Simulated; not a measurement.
Run on TaSeS: DFT, PBEsol, all-electron LAPW, scalar-relativistic.

The cell is Materials Project entry mp-1217890, used as a structure alone.

Command: `dft run input.yaml --threads 1 --pin off --max-ram 3072MiB --backend cpu --events-out ev --progress --plain --runs-dir out` It took 58 s on 1 thread of Intel(R) Xeon(R) Platinum 8488C (Sapphire Rapids) (shared host), peak memory 0.58 GiB.

```yaml
crystal:
  lattice:
    - [3.4333277683, 0.0, 0.0]
    - [-1.7166638842, 2.9733490669, 0.0]
    - [0.0, 0.0, 6.39995]
  atoms:
    - { symbol: Ta, position: [0.0, 0.0, 0.010597] }
    - { symbol: Se, position: [0.6666666667, 0.3333333333, 0.743908] }
    - { symbol: S, position: [0.3333333333, 0.6666666667, 0.245495] }
kpoints:
  mp_grid: { grid: [10, 10, 5] }
scf:
  occupations: { method: fermi_dirac, width: 0.05 }
hamiltonian:
  xc: pbesol
  pseudopotentials: { kind: all_electron, lapw: { basis_error: 0.001 } }
output:
  forces: true
  stress: true
  eigenvalues: true
  populations: true
```

Output:

```
Ta: projections on atomic orbitals take those of the free atom 1s2 2s2 2p6 3s2 3p6 3d10 4s2 4p6 4d10 4f14 5s2 5p6 5d3 6s2, of charge +0.00 (hamiltonian.pseudopotentials.projection_atoms)
Se: projections on atomic orbitals take those of the free atom 1s2 2s2 2p6 3s2 3p6 3d10 4s2 4p4, of charge +0.00 (hamiltonian.pseudopotentials.projection_atoms)
S: projections on atomic orbitals take those of the free atom 1s2 2s2 2p6 3s2 3p4, of charge +0.00 (hamiltonian.pseudopotentials.projection_atoms)
LAPW: plane waves up to 8.716 Å⁻¹, error target 1.0e-3 eV per atom; small_component_spin mean_spin; S in spheres of 1.111 Å, 14 of its electrons in bands, Dirac shells []; Se in spheres of 1.239 Å, 24 of its electrons in bands, Dirac shells []; Ta in spheres of 1.377 Å, 43 of its electrons in bands, Dirac shells [] (how accurate: hamiltonian.pseudopotentials.lapw.basis_error, Limitations)
Engine: dft
Pseudopotentials: kind: all_electron
Pseudopotential: Ta, LAPW, valence charge 43, lapw/all_electron/scalar/gaussian/Ta, Koelling and Harmon's equation, gaussian nucleus
Pseudopotential: Se, LAPW, valence charge 24, lapw/all_electron/scalar/gaussian/Se, Koelling and Harmon's equation, gaussian nucleus
Pseudopotential: S, LAPW, valence charge 14, lapw/all_electron/scalar/gaussian/S, Koelling and Harmon's equation, gaussian nucleus
Functional definition: PBEsol
  exchange = pbesol_x
  correlation = pbesol_c
Crystal: 3 atoms, lattice volume = 65.334 Å³
Basis set: ecut = 289.4402734181742 eV, 737 PW (Γ), exchange–correlation at level 2
Bands: 49, of which v1, the nominal top of the filled ones, is band 41 counted from 1 (40 counted from 0)
Symmetry: 6 space group operations
Space group: P3m1 (ITA 156), of the structure as read, at distance tolerance 4.0e-5 Å
k-points: 58 of 500 (time reversal used)
Non-local potential: Ta, projectors of the file, none
Non-local potential: Se, projectors of the file, none
Non-local potential: S, projectors of the file, none
Initial density: superposition of atomic densities (chi_scale 0.1, normalization cell, long waves kept (reshape's long-wave potential 0.31 eV rms))
Initial wavefunctions: plane waves of lowest kinetic energy (no species holds an atomic orbital)
Functional: x = pbesol(κ = 0.804, μ = 0.12345679012345678), c = pbesol(β = 0.046)
iter 1 solved again at ethr=1.35e-3 eV; its pass at ethr=1.00e-1 eV (dr2=1.09e0 eV) is discarded
SCF iter   1: F=—  HF=-501372.983032 eV  |F-HF|=—  |Δ(HF+E_count)|=         —  Δρ=3.57e-2  dr2=1.09e0  ethr=1.35e-3  ⟨swp⟩=2.0  Hψ=17665  notcnv=0
preconditioner: auto → LDOS  [metal: Δε(μ)=0.051 eV  Ē_g=16.990 eV  σ=0.050 eV  W_gap=0.23  n_scr=22 (ndim 8)  ℏωp=25.6 eV  f_vac=0.174  D(μ)=1.09/eV (n_scr^D=2)  β→1.0]
SCF iter   2: F=—  HF=-501372.749049 eV  |F-HF|=—  |Δ(HF+E_count)|=   2.34e-1  Δρ=1.95e-2  dr2=2.89e-1  ethr=1.35e-3  ⟨swp⟩=3.0  Hψ=9435  notcnv=0
iter 3 solved again at ethr=3.00e-5 eV; its pass at ethr=3.57e-4 eV (dr2=2.43e-2 eV) is discarded
SCF iter   3: F=—  HF=-501372.563089 eV  |F-HF|=—  |Δ(HF+E_count)|=   1.86e-1  Δρ=5.20e-3  dr2=2.43e-2  ethr=3.00e-5  ⟨swp⟩=2.0  Hψ=15092  notcnv=0
SCF iter   4: F=—  HF=-501372.526826 eV  |F-HF|=—  |Δ(HF+E_count)|=         —  Δρ=2.40e-3  dr2=4.69e-3  ethr=3.00e-5  ⟨swp⟩=2.0  Hψ=8409  notcnv=0
the basis was enlarged: its passes take 250.5 KiB over the memory plan, 1 of 1 planned eigensolver slots
SCF iter   5: F=—  HF=-501372.523724 eV  |F-HF|=—  |Δ(HF+E_count)|=   3.10e-3  Δρ=6.10e-4  dr2=1.99e-4  ethr=5.79e-6  ⟨swp⟩=2.0  Hψ=8405  notcnv=0
SCF iter   6: F=—  HF=-501372.523755 eV  |F-HF|=—  |Δ(HF+E_count)|=   3.10e-5  Δρ=1.15e-4  dr2=6.22e-6  ethr=2.46e-7  ⟨swp⟩=2.0  Hψ=8403  notcnv=0
SCF iter   7: F=—  HF=-501372.523753 eV  |F-HF|=—  |Δ(HF+E_count)|=   1.74e-6  Δρ=3.65e-5  dr2=6.89e-7  ethr=7.67e-9  ⟨swp⟩=2.1  Hψ=8407  notcnv=0
SCF iter   8: F=-501372.523753 eV  HF=-501372.523753 eV  |F-HF|=1.81e-8  |Δ(HF+E_count)|=   5.41e-8  Δρ=9.51e-6  dr2=5.79e-8  ethr=8.51e-10  ⟨swp⟩=2.0  Hψ=8403  notcnv=0
SCF 1 converged in 8 iterations: F = -501372.523753 eV  dr2 = 5.79e-8
SCF converged after 8 iterations
Free energy (F): -501372.523753 eV
Harris-Foulkes:  -501372.523753 eV  (|F-HF|=1.81e-8)
Internal energy: -501372.512253 eV  (E = F + TS)
E sigma→0 (E₀):  -501372.518003 eV
Entropy (-TS):   -0.011500 eV (-3.833 meV/atom)
Fermi energy:    12.348279 eV
--- Per-component energies (eV) ---
  E_band       = -7375.094242
  E_kinetic    = 552281.020254
  E_xc         = -11526.224488
  E_electrostatic = -1042127.308019  (all electrons and nuclei)
  E_smearing   = -0.011500  (= −TS)
  E_closure    = 0.000000  (closes the sum)
  E_atoms      = -501351.039884  (free atoms, spherical and without spin; not in F)
  Σ components = -501372.523753   (vs F -501372.523753, Δ=0.00e0)
  Basis errors (estimates in eV, not in F): energy 3.3e-4 per atom: plane waves 3.0e-4 (1.7e-4 summed), levels above the bands 4.2e-79, relativity 6.5e-8, radial functions 3.2e-5, core shells 4.4e-8; eigenvalues (radial functions only) 1.4e-6; not estimated: angular momenta, meshes, grids; target (lapw.basis_error) 1.0e-3; muffin-tin radii S 1.111 Å, Se 1.239 Å, Ta 1.377 Å
--- Forces (eV/Å), atoms counted from 1 ---
  atom   1  Ta     0.00000000     0.00000000    -0.03297444
  atom   2  Se    -0.00000000    -0.00000000     0.44544302
  atom   3  S      0.00000000     0.00000000    -0.41246797
  max |Σ_I F_I| component: 6.04e-7 eV/Å
--- Stress (GPa, compression-positive) ---
       -4.400991       0.000000       0.000000
        0.000000      -4.400991       0.000000
        0.000000       0.000000      -4.138805
  P = ⅓ Tr σ = -4.3136 GPa (-43.136 kbar)
--- Band table (eV; the first three rows and the last of 58) ---
  k-point 0: bands = ["-383.4133", "-383.4133", "-383.3876", "-205.1986", "-205.1986", "-205.1758", "-205.1702", "-205.1702", "-195.2953", "-193.0928", "-138.1503", "-138.1503", "-138.1466", "-134.9652", "-134.9652", "-134.9508", "-56.3917", "-35.4049", "-35.4049", "-35.3949", "-35.3949", "-35.3889", "-22.8379", "-22.8352", "-22.8352", "-8.2855", "-8.2633", "-8.2436", "-8.2436", "-8.2343", "-8.2270", "-8.2270", "-2.3030", "-0.7916", "5.8351", "8.8849", "8.8849", "10.8639", "12.1563", "12.1563", "12.3678", "12.5564", "12.5564", "16.1646", "16.1646", "16.7759", "17.6658", "21.4562", "21.4562"]
  k-point 1: bands = ["-383.4133", "-383.4133", "-383.3876", "-205.1986", "-205.1986", "-205.1758", "-205.1702", "-205.1702", "-195.2953", "-193.0928", "-138.1503", "-138.1503", "-138.1466", "-134.9652", "-134.9652", "-134.9508", "-56.3917", "-35.4049", "-35.4049", "-35.3949", "-35.3949", "-35.3889", "-22.8379", "-22.8352", "-22.8352", "-8.2855", "-8.2633", "-8.2436", "-8.2436", "-8.2343", "-8.2270", "-8.2270", "-2.2453", "-0.8951", "6.0956", "8.8915", "8.8915", "10.1434", "12.1216", "12.1216", "12.5510", "12.5510", "12.7750", "16.2518", "16.2518", "17.1297", "17.8189", "21.5078", "21.5078"]
  k-point 2: bands = ["-383.4133", "-383.4133", "-383.3876", "-205.1986", "-205.1986", "-205.1758", "-205.1702", "-205.1702", "-195.2953", "-193.0928", "-138.1503", "-138.1503", "-138.1466", "-134.9652", "-134.9652", "-134.9508", "-56.3917", "-35.4048", "-35.4048", "-35.3949", "-35.3949", "-35.3889", "-22.8379", "-22.8352", "-22.8352", "-8.2855", "-8.2633", "-8.2436", "-8.2436", "-8.2343", "-8.2270", "-8.2270", "-2.1318", "-1.0795", "6.6474", "8.9022", "8.9022", "9.1591", "12.0669", "12.0669", "12.5424", "12.5424", "13.1106", "16.3964", "16.3964", "17.6260", "18.3852", "21.0486", "21.5692"]
  k-point 57: bands = ["-383.4133", "-383.4133", "-383.3876", "-205.1986", "-205.1986", "-205.1758", "-205.1702", "-205.1702", "-195.2953", "-193.0928", "-138.1503", "-138.1503", "-138.1466", "-134.9652", "-134.9652", "-134.9508", "-56.3820", "-35.4041", "-35.4035", "-35.3953", "-35.3949", "-35.3876", "-23.0064", "-22.9644", "-22.7895", "-8.2782", "-8.2704", "-8.2437", "-8.2412", "-8.2321", "-8.2309", "-8.2268", "-0.4381", "-0.3282", "6.8846", "7.2951", "7.7560", "8.6836", "9.0339", "9.1896", "13.3464", "13.4416", "14.3146", "16.3941", "17.3431", "18.7788", "19.4106", "20.0567", "20.7655"]
--- Löwdin populations: 3 sites ---
  site symbol       q [e]
     0     Ta     72.4691
     1     Se     34.1352
     2      S     16.2163
  spilling = 0.001458 (of n_electrons = 123.000000)
```

populations.tsv:

```
# site	symbol	l	j	q
# orbitals = lowdin
# n_electrons = 123.000000
# spilling = 0.001458
# projection_atom_Ta: 1s2 2s2 2p6 3s2 3p6 3d10 4s2 4p6 4d10 4f14 5s2 5p6 5d3 6s2
# projection_atom_Se: 1s2 2s2 2p6 3s2 3p6 3d10 4s2 4p4
# projection_atom_S: 1s2 2s2 2p6 3s2 3p4
0	Ta	0_1S	-	2.000000
0	Ta	0_2S	-	1.999991
0	Ta	0_3S	-	1.999888
0	Ta	0_4S	-	1.998806
0	Ta	0_5S	-	1.977882
0	Ta	0_6S	-	0.611172
0	Ta	1_2P	-	6.000000
0	Ta	1_3P	-	5.999999
0	Ta	1_4P	-	5.999981
0	Ta	1_5P	-	5.997444
0	Ta	2_3D	-	9.999999
0	Ta	2_4D	-	9.999970
0	Ta	2_5D	-	3.884664
0	Ta	3_4F	-	13.999318
1	Se	0_1S	-	1.999995
1	Se	0_2S	-	1.999763
1	Se	0_3S	-	1.995109
1	Se	0_4S	-	1.826814
1	Se	1_2P	-	5.999995
1	Se	1_3P	-	5.998894
1	Se	1_4P	-	4.315364
1	Se	2_3D	-	9.999292
2	S	0_1S	-	1.999921
2	S	0_2S	-	1.994724
2	S	0_3S	-	1.780211
2	S	1_2P	-	5.999276
2	S	1_3P	-	4.442160
```

Next run (one bond, the shortest of the undistorted cell, set to 2.189 Å), as changes to the input before:

```diff
   atoms:
-    - { symbol: Ta, position: [0.0, 0.0, 0.010597] }
+    - { symbol: Ta, position: [-0.04, -0.02, 0.02469088] }
-    - { symbol: S, position: [0.3333333333, 0.6666666667, 0.245495] }
+    - { symbol: S, position: [0.3733333333, 0.6866666667, 0.23140112] }
 kpoints:
```

Results part of the output:

```
SCF 1 converged in 9 iterations: F = -501372.058642 eV  dr2 = 3.59e-8
SCF converged after 9 iterations
Free energy (F): -501372.058642 eV
Harris-Foulkes:  -501372.058642 eV  (|F-HF|=3.61e-9)
Internal energy: -501372.039075 eV  (E = F + TS)
E sigma→0 (E₀):  -501372.048858 eV
Entropy (-TS):   -0.019567 eV (-6.522 meV/atom)
Fermi energy:    12.493779 eV
--- Per-component energies (eV) ---
  E_band       = -7368.694024
  E_kinetic    = 552288.172289
  E_xc         = -11527.604337
  E_electrostatic = -1042132.607027  (all electrons and nuclei)
  E_smearing   = -0.019567  (= −TS)
  E_closure    = 0.000000  (closes the sum)
  E_atoms      = -501351.039884  (free atoms, spherical and without spin; not in F)
  Σ components = -501372.058642   (vs F -501372.058642, Δ=0.00e0)
  Basis errors (estimates in eV, not in F): energy 3.5e-4 per atom: plane waves 3.0e-4 (1.8e-4 summed), levels above the bands 1.3e-79, relativity 2.8e-8, radial functions 4.7e-5, core shells 8.8e-7; eigenvalues (radial functions only) 1.9e-6; not estimated: angular momenta, meshes, grids; target (lapw.basis_error) 1.0e-3; muffin-tin radii S 0.940 Å, Se 1.249 Å, Ta 1.249 Å
[... lines left out ...]
  atom   3  S     -2.33429508    -1.34770590     2.41413630
  max |Σ_I F_I| component: 3.91e-5 eV/Å
--- Stress (GPa, compression-positive) ---
        4.459598       4.849929      -7.657359
        4.849929      -1.140617      -4.420978
       -7.657359      -4.420978       2.379411
  P = ⅓ Tr σ = 1.8995 GPa (18.995 kbar)
--- Band table (eV; the first three rows and the last of 141) ---
  k-point 0: bands = ["-383.1894", "-383.1647", "-383.1623", "-204.9639", "-204.9638", "-204.9491", "-204.9368", "-204.9322", "-195.2091", "-193.2736", "-138.3354", "-138.3352", "-138.2930", "-134.8866", "-134.8744", "-134.8599", "-56.1949", "-35.3181", "-35.3165", "-35.3073", "-35.3007", "-35.2956", "-22.8081", "-22.6686", "-22.6279", "-8.0601", "-8.0339", "-8.0315", "-8.0215", "-8.0176", "-7.9965", "-7.9921", "-2.4649", "-0.8742", "5.8030", "8.1506", "8.4174", "10.3783", "11.7979", "11.8864", "12.8736", "13.2292", "13.2551", "15.9673", "16.0793", "17.1619", "18.0456", "21.4810", "21.5421"]
  k-point 1: bands = ["-383.1894", "-383.1647", "-383.1623", "-204.9639", "-204.9638", "-204.9491", "-204.9368", "-204.9322", "-195.2091", "-193.2736", "-138.3354", "-138.3352", "-138.2929", "-134.8866", "-134.8744", "-134.8599", "-56.1949", "-35.3181", "-35.3165", "-35.3073", "-35.3007", "-35.2956", "-22.8081", "-22.6686", "-22.6279", "-8.0601", "-8.0339", "-8.0315", "-8.0215", "-8.0176", "-7.9965", "-7.9921", "-2.4177", "-0.9610", "6.0312", "8.1407", "8.4223", "9.9270", "11.7748", "11.8287", "12.9521", "13.2389", "13.3717", "16.0276", "16.1630", "17.5595", "18.1494", "21.3645", "21.5972"]
  k-point 2: bands = ["-383.1894", "-383.1647", "-383.1623", "-204.9639", "-204.9638", "-204.9491", "-204.9368", "-204.9322", "-195.2091", "-193.2736", "-138.3354", "-138.3352", "-138.2929", "-134.8866", "-134.8744", "-134.8599", "-56.1949", "-35.3181", "-35.3165", "-35.3073", "-35.3007", "-35.2956", "-22.8081", "-22.6686", "-22.6279", "-8.0601", "-8.0339", "-8.0315", "-8.0215", "-8.0176", "-7.9965", "-7.9921", "-2.3296", "-1.1110", "6.4985", "8.0937", "8.4303", "9.2156", "11.7378", "11.7871", "12.9579", "13.2142", "13.5753", "16.1359", "16.3007", "18.1558", "18.6472", "20.6835", "21.6708"]
  k-point 140: bands = ["-383.1894", "-383.1647", "-383.1623", "-204.9639", "-204.9638", "-204.9491", "-204.9368", "-204.9322", "-195.2091", "-193.2736", "-138.3354", "-138.3352", "-138.2929", "-134.8866", "-134.8744", "-134.8599", "-56.1855", "-35.3177", "-35.3142", "-35.3081", "-35.3009", "-35.2948", "-23.0086", "-22.6838", "-22.6629", "-8.0464", "-8.0405", "-8.0359", "-8.0180", "-8.0149", "-7.9989", "-7.9927", "-1.0751", "-0.1798", "5.6608", "7.5527", "8.2874", "8.6217", "9.8744", "10.8749", "11.1628", "14.5440", "14.8095", "15.9660", "16.6201", "17.2745", "18.2750", "19.6907", "22.0188"]
--- Löwdin populations: 3 sites ---
  site symbol       q [e]
     0     Ta     72.5340
     1     Se     34.1574
     2      S     16.1216
  spilling = 0.001520 (of n_electrons = 123.000000)
```

Next run (one bond, the shortest of the undistorted cell, set to 1.891 Å), as changes to the input before:

```diff
   atoms:
-    - { symbol: Ta, position: [-0.04, -0.02, 0.02469088] }
+    - { symbol: Ta, position: [-0.08, -0.04, 0.03878476] }
-    - { symbol: S, position: [0.3733333333, 0.6866666667, 0.23140112] }
+    - { symbol: S, position: [0.4133333333, 0.7066666667, 0.21730724] }
 kpoints:
```

Results part of the output:

```
SCF 1 converged in 9 iterations: F = -501369.429724 eV  dr2 = 7.52e-9
SCF converged after 9 iterations
Free energy (F): -501369.429724 eV
Harris-Foulkes:  -501369.429724 eV  (|F-HF|=7.04e-9)
Internal energy: -501369.414357 eV  (E = F + TS)
E sigma→0 (E₀):  -501369.422040 eV
Entropy (-TS):   -0.015367 eV (-5.122 meV/atom)
Fermi energy:    12.688502 eV
--- Per-component energies (eV) ---
  E_band       = -8401.332335
  E_kinetic    = 552307.709104
  E_xc         = -11530.650838
  E_electrostatic = -1042146.472623  (all electrons and nuclei)
  E_smearing   = -0.015367  (= −TS)
  E_closure    = 0.000000  (closes the sum)
  E_atoms      = -501351.039884  (free atoms, spherical and without spin; not in F)
  Σ components = -501369.429724   (vs F -501369.429724, Δ=0.00e0)
[... lines left out ...]
  max |Σ_I F_I| component: 1.37e-5 eV/Å
--- Stress (GPa, compression-positive) ---
       32.708112      21.681800     -30.510775
       21.681800       7.672126     -17.615404
      -30.510775     -17.615404      19.573579
  P = ⅓ Tr σ = 19.9846 GPa (199.846 kbar)
--- Band table (eV; the first three rows and the last of 141) ---
  k-point 0: bands = ["-522.0527", "-382.7878", "-382.7212", "-382.7129", "-204.5450", "-204.5406", "-204.5369", "-204.4832", "-204.4696", "-195.0761", "-193.6210", "-138.6633", "-138.6604", "-138.6240", "-134.7493", "-134.7461", "-134.7255", "-55.8789", "-35.1849", "-35.1813", "-35.1674", "-35.1665", "-35.1605", "-23.0985", "-22.3513", "-22.2712", "-7.7182", "-7.6557", "-7.6462", "-7.6106", "-7.6062", "-7.5395", "-7.5343", "-2.6515", "-0.8088", "5.5849", "7.4846", "7.5711", "9.5802", "11.4826", "12.0212", "13.3392", "14.1610", "14.1657", "15.4020", "15.9905", "17.4582", "18.9753", "21.1815", "21.8548"]
  k-point 1: bands = ["-522.0527", "-382.7878", "-382.7212", "-382.7129", "-204.5450", "-204.5406", "-204.5369", "-204.4832", "-204.4696", "-195.0761", "-193.6210", "-138.6633", "-138.6604", "-138.6240", "-134.7493", "-134.7461", "-134.7255", "-55.8789", "-35.1849", "-35.1813", "-35.1674", "-35.1665", "-35.1605", "-23.0985", "-22.3514", "-22.2712", "-7.7182", "-7.6557", "-7.6462", "-7.6106", "-7.6062", "-7.5395", "-7.5343", "-2.6175", "-0.8769", "5.7543", "7.4687", "7.5734", "9.3852", "11.4661", "11.9010", "13.3877", "14.1509", "14.2048", "15.4320", "16.0586", "17.8760", "19.0495", "20.9437", "21.9176"]
  k-point 2: bands = ["-522.0527", "-382.7878", "-382.7212", "-382.7129", "-204.5450", "-204.5406", "-204.5369", "-204.4832", "-204.4696", "-195.0761", "-193.6210", "-138.6633", "-138.6604", "-138.6240", "-134.7493", "-134.7461", "-134.7255", "-55.8789", "-35.1849", "-35.1813", "-35.1674", "-35.1665", "-35.1605", "-23.0985", "-22.3514", "-22.2712", "-7.7181", "-7.6557", "-7.6462", "-7.6106", "-7.6062", "-7.5395", "-7.5343", "-2.5576", "-0.9903", "6.0748", "7.4228", "7.5771", "9.0379", "11.4397", "11.7672", "13.4194", "14.1281", "14.2651", "15.4934", "16.1704", "18.8035", "19.2325", "20.2877", "21.9712"]
  k-point 140: bands = ["-522.0527", "-382.7878", "-382.7212", "-382.7129", "-204.5450", "-204.5406", "-204.5369", "-204.4832", "-204.4696", "-195.0761", "-193.6210", "-138.6633", "-138.6604", "-138.6240", "-134.7493", "-134.7461", "-134.7255", "-55.8684", "-35.1836", "-35.1817", "-35.1666", "-35.1660", "-35.1602", "-23.2786", "-22.3976", "-22.3355", "-7.7002", "-7.6542", "-7.6500", "-7.6162", "-7.5983", "-7.5422", "-7.5347", "-1.3325", "0.0039", "5.5032", "7.8397", "8.2641", "8.2918", "9.6494", "10.9831", "11.0953", "14.1797", "14.3131", "15.1435", "16.7158", "17.5170", "18.2337", "19.8578", "21.8635"]
--- Löwdin populations: 3 sites ---
  site symbol       q [e]
     0     Ta     72.7069
     1     Se     34.1852
     2      S     15.9068
  spilling = 0.001635 (of n_electrons = 123.000000)
```

Spin–orbit coupling is left out, which matters for the heavy atoms.
